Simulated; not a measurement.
CaCl₂: how the free axis answers a strain

CaCl₂, Fm-3m, a = 6.624 Å. This isn't the usual stable structure of the compound. The program: PBEsol, PAW, 420 eV, Γ-centred 6×6×4 mesh on 6 atoms, Gaussian smearing 0.02 eV; no spin polarisation. Series: uniaxial strain along a, with b, c and atoms relaxed; x is the strain in per cent. The axes a, b, c are those of the computed cell (4.684, 4.684, 6.624 Å), along [1 1 0], [-1 1 0], [0 0 1] of the cell named above. y is the change of c in per cent of 6.624 Å.

| x (%) | y (%) |
| --- | --- |
| -6.0 | 0.69 |
| -4.0 | 0.37 |
| -2.0 | 0.16 |
| 0.0 | 0.00 |
| 2.0 | -0.02 |
| 4.0 | 0.01 |
| 6.0 | ? |

Q: Fit y = c1 x + c2 x² to the other rows, say what c1 measures, and predict the missing y.

A: Least squares on the rows shown. y = −0.04432 x + 0.01191 x². So −c1 = 0.044 is Poisson's ratio for this pair of axes. Along b the same runs (not shown) give 0.76. With a term in x³ added, the coefficient of x becomes -0.04649, 5 % more, which shows how far this figure hangs on the form. At x = 6.0 the fit asked for gives 0.16 %. The run gave 0.10 %, so the fit is 0.06 % too high, 8.5 % of the span of the series, against an rms of 0.01 % on the fitted rows. The row lies outside the fitted range. With a term in x³ added, a fit to the same known rows predicts 0.18 %, further off still.

Cost: 14 of the runs behind this (inputs of 6 atoms) needed 5.6 to 40 s of wall time each (median 30 s), on one thread (processor not recorded). Among them: PBEsol single point, 5.6 s; PBEsol cell relaxation (6 runs), 33 to 40 s each. The times give a sense of scale, and aren't a controlled comparison. The program was a development build.
